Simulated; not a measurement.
## Fe: single point with PBE

The system is Fe.

```
Fe
1.0
    -1.44300    1.44300    1.44300
     1.44300   -1.44300    1.44300
     1.44300    1.44300   -1.44300
Fe
1
Cartesian
  0.0000 0.0000 0.0000
```

- Program: an electronic-structure code
- Task: single point
- Functional: PBE
- Potentials or basis: built-in PAW
- Cutoff: 420 eV (not typed: the program's choice for these potentials)
- k mesh: 13 × 13 × 13
- Occupations: fermi-dirac, width 0.05 eV
- Spin: no spin polarisation

```
Pressure               : -26.5 GPa
Band gap on the k mesh : none (metal or under the smearing width)
```

Levels at points of the mesh, in eV from the Fermi level:
```csv
k point,band 6,band 7,band 8,band 9,band 10,band 11
"(0.00, 0.00, 0.00)",-1.49,-1.49,-1.49,-0.03,-0.03,23.68
```

It took 0.5 s on 2 threads of Arm Neoverse V2, with other jobs on the host, peak memory 0.26 GiB.

Caveat: the run has no spin polarisation. Spin polarisation is off, so any magnetic state and its effect on volume and gap are missing.
